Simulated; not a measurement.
Band edges of RbLaS₂ (R-3m)

```
Rb La S
1.0
     2.13373    1.23191    7.54165
    -2.13373    1.23191    7.54165
     0.00000   -2.46382    7.54165
Rb La S
1 1 2
Direct
  0.00000 0.00000 0.00000
  0.50000 0.50000 0.50000
  0.23303 0.23303 0.23303
  0.76697 0.76697 0.76697
```

Level of theory, where no other is named: PBEsol, all-electron LAPW, scalar-relativistic. k mesh 6×6×6, fixed occupations, basis error target 1 meV/atom. The cell was relaxed by PAW under this functional.

Extrema are searched on a 10×10×10 mesh and refined by Newton steps; masses come from band slopes 0.005 Å⁻¹ away, 1/m* = (1/ħ²) d²E/dk², negative for holes (the finite step makes the lightest masses up to about 3 % heavy). k is in units of the reciprocal vectors.

Task: Where are the band edges, and is the gap direct?

Result: The valence maximum lies at Gamma (0.000, 0.000, 0.000) and the conduction minimum at F (0.000, -0.500, -0.500), so the Kohn-Sham gap of 2.520 eV is indirect; the least direct gap on the mesh is 2.714 eV. A further valence extremum at (0.218, 0.218, -0.519) lies 0.066 eV from the edge (6 equivalent points).

Task: What are the electron masses at the edge?

Result: The principal masses are 0.478, 0.504, 1.79 mₑ. One valley has a density-of-states mass (m₁m₂m₃)^(1/3) = 0.755; 3 valleys give N^(2/3) times that, 1.57; the direction-averaged conductivity mass 3/Σ(1/mᵢ) is 0.647 mₑ.

Task: Several bands lie at or near the hole edge, or its surface isn't an ellipsoid. What are the masses by direction?

Result: 

| direction | branch from the edge | its level at the point (eV from the edge) | m*/mₑ |
| --- | --- | --- | --- |
| x | 1 | 0.000 | -1.45 |
| x | 2 | 0.000 | -0.341 |
| x | 3 | -0.194 | 3.49 |
| y | 1 | 0.000 | -1.46 |
| y | 2 | 0.000 | -0.341 |
| y | 3 | -0.194 | 3.49 |
| z | 1 | 0.000 | -2.51 |
| z | 2 | 0.000 | -2.51 |
| z | 3 | -0.194 | -0.43 |
| x+y | 1 | 0.000 | -1.45 |
| x+y | 2 | 0.000 | -0.341 |
| x+y | 3 | -0.194 | 3.49 |
| x+z | 1 | 0.000 | -1.96 |
| x+z | 2 | 0.000 | -0.589 |
| x+z | 3 | -0.194 | -0.98 |
| y+z | 1 | 0.000 | -1.36 |
| y+z | 2 | 0.000 | -0.679 |
| y+z | 3 | -0.194 | -0.98 |
| x+y+z | 1 | 0.000 | -2.2 |
| x+y+z | 2 | 0.000 | -0.45 |
| x+y+z | 3 | -0.194 | -1.71 |

Task: Along the Cartesian direction x+z the conduction slope is 0.0321 eV·Å one step out. What is it four steps out, and what does that say?

Result: 0.1283 eV·Å, 3.997 times the first; a parabola would give 4, so the band is nearly parabolic here.

Task: What electronic dielectric constant and refractive index follow from the same bands (independent particles)?

Result: ε∞ = (5.73, 5.73, 5.04), so n ≈ √ε∞ = 2.35 (mean over directions) well under the gap and the normal reflectivity is ((n − 1)/(n + 1))² = 0.162. Local fields, left out here, lower ε∞ by several per cent.

Task: What gap does PAW give in the same cell?

Result: 2.520 eV, 0 meV from the LAPW value.

Task: Cells strained by ±0.5 % (all lengths, zz alone, equal engineering shears γ in yz, zx, xy; ions relaxed) give deformation potentials. How do the edge levels move, in eV per unit strain against the centre of the top valence set?

Result: 

```csv
point,k,side,bands,level (eV),d/dlnV,d/dε_zz,d/dγ,split/ε_zz,split/γ
Gamma,0.00 0.00 0.00,valence,2,0.000,0.00,0.00,0.00*,0.00,2.85
F,0.00 0.50 0.50,conduction,1,2.520,1.89,0.42,-0.18,–,–
F,0.50 0.00 0.50,conduction,1,2.520,1.89,0.42,0.21,–,–
F,0.50 0.50 0.00,conduction,1,2.520,1.89,0.42,-0.02,–,–
general,-0.22 -0.22 0.52,valence,1,-0.066,0.15,-1.11,-0.64,–,–
general,-0.22 -0.22 0.52,conduction,1,2.960,0.91,-0.31,0.26,–,–
general,-0.22 0.52 -0.22,valence,1,-0.066,0.15,-1.11,0.60,–,–
general,-0.22 0.52 -0.22,conduction,1,2.960,0.91,-0.31,0.84,–,–
general,0.52 -0.22 -0.22,valence,1,-0.066,0.15,-1.11,0.03,–,–
general,0.52 -0.22 -0.22,conduction,1,2.960,0.91,-0.31,-1.10,–,–
T,-0.50 -0.50 -0.50,valence,2,-0.109,0.46,0.93,0.00,0.00,2.15
T,-0.50 -0.50 -0.50,conduction,1,3.583,-1.68,-2.11,0.00,–,–
L,-0.50 0.00 0.00,valence,1,-0.319,-0.09,0.70,1.04,–,–
L,-0.50 0.00 0.00,conduction,1,3.069,1.07,-2.08,-0.04,–,–
L,0.00 -0.50 0.00,valence,1,-0.319,-0.09,0.70,-1.35,–,–
L,0.00 -0.50 0.00,conduction,1,3.069,1.07,-2.08,0.43,–,–
L,0.00 0.00 -0.50,valence,1,-0.319,-0.09,0.70,0.31,–,–
L,0.00 0.00 -0.50,conduction,1,3.069,1.07,-2.08,-0.38,–,–
```

Sets with another level within 0.15 eV are left out, since it mixes in under strain; the reference set stays in any case. Entries marked * vanish by symmetry to first order; what they show is the residue of the finite step. These cells use a basis error target of 0.5 meV/atom.

Caveats: no spin-orbit coupling on heavy atoms; semilocal gaps are low, and what follows the gap (onsets, screening, light masses) shifts with it; without spin-orbit coupling, bands that meet at the valence top are not the light and heavy holes of experiment; the frozen-core PAW files of the compared runs were fitted under PBE, their cores solved anew for this functional.

Timing: 10 timed runs behind this (inputs of 4 atoms) needed 3.1 to 95 s of wall time each (median 28 s), on 2 threads of Intel Xeon 6975P-C (Granite Rapids). For example: PBEsol band structure, 95 s. Launch command: `dft run input.yaml --threads 2 --pin off --max-ram 6144MiB --backend cpu --events-out ev --progress --plain --runs-dir out`. The hosts were shared, and the program was a development build.
